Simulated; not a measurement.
Crystal: BePd.

```
CELL_PARAMETERS angstrom
2.81300 0.00000 0.00000
0.00000 2.81300 0.00000
0.00000 0.00000 2.81300
ATOMIC_POSITIONS crystal
Pd 0.50000 0.50000 0.50000
Be 0.00000 0.00000 0.00000
```

| Quantity | Value |
| --- | --- |
| Program | unnamed code |
| Task | relaxation of cell and atoms |
| Functional | LDA |
| Potentials or basis | all-electron LAPW, scalar-relativistic |
| Basis error allowed | 0.001 eV/atom |
| k mesh | 9 × 9 × 9 |
| Occupations | fermi-dirac, width 0.05 eV |
| Spin | no spin polarisation |
| Hubbard terms | Pd d U = 8 eV |

At the start: volume 11.13 Å³/atom.

Problem. Where does the relaxation end?

Solution. Over 5 steps the energy falls by 12.1 meV/atom and the volume is 10.66 Å³/atom (-4.2 %); space group Pm-3m (No. 221, to 0.05 Å).

The path:
```csv
step,energy change (eV),largest force (eV/Å),volume (Å³)
1,0.0000,0.0000,22.26
2,-0.0233,0.0000,21.15
3,-0.0242,0.0000,21.34
4,-0.0242,0.0000,21.32
5,-0.0242,0.0000,21.32
```

Final structure:
```
CELL_PARAMETERS angstrom
2.77303 0.00000 0.00000
0.00000 2.77303 0.00000
0.00000 0.00000 2.77303
ATOMIC_POSITIONS crystal
Pd 0.50000 0.50000 0.50000
Be 0.00000 0.00000 0.00000
```

Caveat: U is the effective U less J, on atomic orbitals that reach past the spheres; U without spin polarisation on a metal has little footing; the U is typed as a test and isn't derived for this compound.

The LDA+U cell relaxation behind this (2 atoms in its input) needed 19 s of wall time on one thread of Arm Neoverse V2, with a peak memory of 0.3 GiB. The command was `dft run input.yaml --threads 1 --pin off --max-ram 3072MiB --backend cpu --events-out ev --progress --plain --runs-dir out`. The host was shared, so the time is rough. The program was a development build.
